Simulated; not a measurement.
ZnSe (started from an entry of an open crystallographic database), relaxed with r2SCAN in a PAW code: the symmetry is F-43m (No. 216, cubic); a = 5.665 Å in the conventional setting, 22.72 Å³ an atom. Zn has 4 Se at 2.45 Å; Se has 4 Zn at 2.45 Å. The primitive cell holds 2 atoms in 45.45 Å³. The values are computed, non-magnetic, and not measurements.

Computed values: PBE gives a gap of 1.29 eV and PBE0 (25 % exact exchange) 3.05 eV; one over PBE's mean ε∞ is 0.138. Without spin-orbit coupling PBE's valence top is a threefold level at Γ and the gap is 1.294 eV; with it the level splits into four states above two, Δ₀ = 0.382 eV apart. HSE06+SOC (4×4×4) gives a least gap of 2.30 eV, direct. In PBE's bands the lowest conduction level rises by 0.379 eV from Γ to the point 0.1109 1/Å along Γ–X; the direct gap at Γ is 1.29 eV. r2SCAN's ε∞ is 6.41.

(1) Taking the gap as linear in the share of unscreened exchange, estimate the gap of the hybrid whose share is 1/ε∞.

(2) If the centre of gravity stays and the conduction band doesn't move, what gap follows with spin-orbit coupling?

(3) At what wavelength does absorption set in by HSE06+SOC, excitons left aside?

(4) Estimate the electron mass at Γ from the rise of PBE's conduction level.

(5) What refractive index and reflectivity at normal incidence follow, below the gap and above the phonons?

Results:

(1) The slope is (3.05 − 1.29)/0.25 = 7.04 eV per unit share, so E_g ≈ 1.29 + 7.04 × 0.138 = 2.26 eV. The run with that share gives 2.24 eV (6×6×6 mesh), -0.02 eV from the straight line.

(2) The fourfold level rises by Δ₀/3 = 0.127 eV and the twofold one falls by 2Δ₀/3, so E_g ≈ 1.294 − 0.127 = 1.167 eV. The PBE+SOC run gives 1.169 eV, +0.002 eV from the estimate.

(3) λ = 1239.84 eV nm/E: 539 nm for the least gap. The direct edge lies in the visible range.

(4) A parabola gives m*/mₑ = (ħ²/2mₑ) k²/ΔE = 3.810 × 0.1109²/0.379 = 0.124. The band flattens away from Γ; with E(1 + E/E_g) = ħ²k²/2m* the mass at the edge is 0.124/(1 + 0.379/1.29) = 0.096 (1/E_g is only a rough value for the bending). It is PBE's mass, and a gap that is too small makes it too light.

(5) n = √6.41 = 2.532; R = ((n − 1)/(n + 1))² = (1.532/3.532)² = 18.8 % a face.

Only the levels marked +SOC include spin-orbit coupling.

The meshes of the hybrids are coarse, so their gaps aren't converged to the digits shown.

Cost: 10 timed runs behind this (inputs of 2 atoms) took 2.9 s to 3.6 min of wall time each (median 28 s), on 2 threads of Arm Neoverse N1. For example: PBE band structure, 4.6 s; PBE relaxation, 9.3 s; r2SCAN relaxation, 20 s; PBE0 single point, 2.1 min. Launch command: `dft run input.yaml --threads 2 --pin off --max-ram 2211MiB --backend cpu --events-out ev --progress --plain --runs-dir out`. Each time covers all that its run computed. The hosts were shared with other jobs. The program was a development build.
